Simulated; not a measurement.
**RbCo2Se2 (I4/mmm): equation of state**

An exercise on one series of results from a longer session: the logs are not shown, and one member is left open.

Program: an electronic-structure code. Level of theory: DFT PBE, scalar-relativistic, plane waves, PAW. These are calculated values, not measurements.

Spin polarisation is switched off on purpose; where the compound carries moments, volume, stiffness and gap are then not the real material's.

**Starting point**

It takes space group I4/mmm (No. 139, tetragonal). The conventional cell has a = 3.797 Å, b = 3.797 Å, c = 14.343 Å, α = 90.00°, β = 90.00°, γ = 90.00°. Rb (site symmetry 4/mmm) has 8 Se at 3.47 Å and 4 Rb at 3.80 Å as nearest neighbours. Around Co (site symmetry -4m2) lie 4 Se at 2.35 Å and 4 Co at 2.68 Å. Around Se (site symmetry 4mm) lie 4 Co at 2.35 Å.

Coordinates:

```
CELL_PARAMETERS angstrom
-1.89855 1.89855 7.17175
1.89855 -1.89855 7.17175
1.89855 1.89855 -7.17175
ATOMIC_POSITIONS crystal
Rb 0.00000 0.00000 0.00000
Co 0.75000 0.25000 0.50000
Co 0.25000 0.75000 0.50000
Se 0.34620 0.34620 0.00000
Se 0.65380 0.65380 0.00000
```

This cell comes from an earlier session at PBE: 20.680 Å³/atom at 0.00 GPa, on a 14×14×14 mesh.

Volume factors to run: 0.980, 1.020, 0.960, 1.040.

Set-up of the first run:

input.yaml reads:

```yaml
crystal:
  lattice:
    - [-1.8858053944, 1.8858053944, 7.1236155859]
    - [1.8858053944, -1.8858053944, 7.1236155859]
    - [1.8858053944, 1.8858053944, -7.1236155859]
  atoms:
    - { symbol: Rb, position: [0.0, 0.0, 0.0] }
    - { symbol: Co, position: [0.75, 0.25, 0.5] }
    - { symbol: Co, position: [0.25, 0.75, 0.5] }
    - { symbol: Se, position: [0.3461994212, 0.3461994212, 0.0] }
    - { symbol: Se, position: [0.6538005788, 0.6538005788, 0.0] }
basis:
  ecutwfc: 420
  ecutrho_ratio: 4
kpoints:
  mp_grid: { grid: [14, 14, 14] }
hamiltonian:
  xc: pbe
scf:
  occupations: { method: gaussian, width: 0.05 }
output:
  forces: true
  stress: true
  eigenvalues: true
relax:
  f_tol: 0.01
  max_steps: 40
  cell: { stress_tol: 0.1, fix: [volume] }
```

On the command line:

```sh
> dft run input.yaml --threads 1 --pin off --max-ram 2560MiB --backend cpu --events-out ev --progress --plain --runs-dir out
```

Among the steps run: Volume × 0.980; Scaling the volume by 1.020; At 0.960 of the relaxed volume; At 1.040 of the relaxed volume.

One of the session's tables, all rows but one given; the rest of the session is left out.

It belongs to the step «The fit». 

```
volume (Å³/atom)  energy (meV/atom)  pressure (GPa)
          19.853               4.68            1.96
          20.267                  ?               ?
          20.680               0.00            0.00
          21.094               1.14           -0.78
          21.508               4.21           -1.46
```

Estimate the missing values for volume (Å³/atom) = 20.267.

Worked estimate for «energy (meV/atom)». A straight line through the neighbours (19.853, 4.68) and (20.680, 0.00) gives 4.68 + (0.00 − 4.68) × (20.267 − 19.853) / (20.680 − 19.853) = 2.34; a parabola fitted to 3 rows on both sides gives 1.18.

The run gave: energy (meV/atom): 1.07; pressure (GPa): 0.92. In «energy (meV/atom)» the line misses by +1.27 and the parabola by +0.11.

Time and hardware: 5 of the runs behind this (inputs of 5 atoms) needed 6.6 to 10 min of wall time each (median 7.5 min), on one thread of Intel Xeon at 2.5 GHz (Skylake/Cascade Lake). The hosts were shared, so the times are rough. The program was a development build.
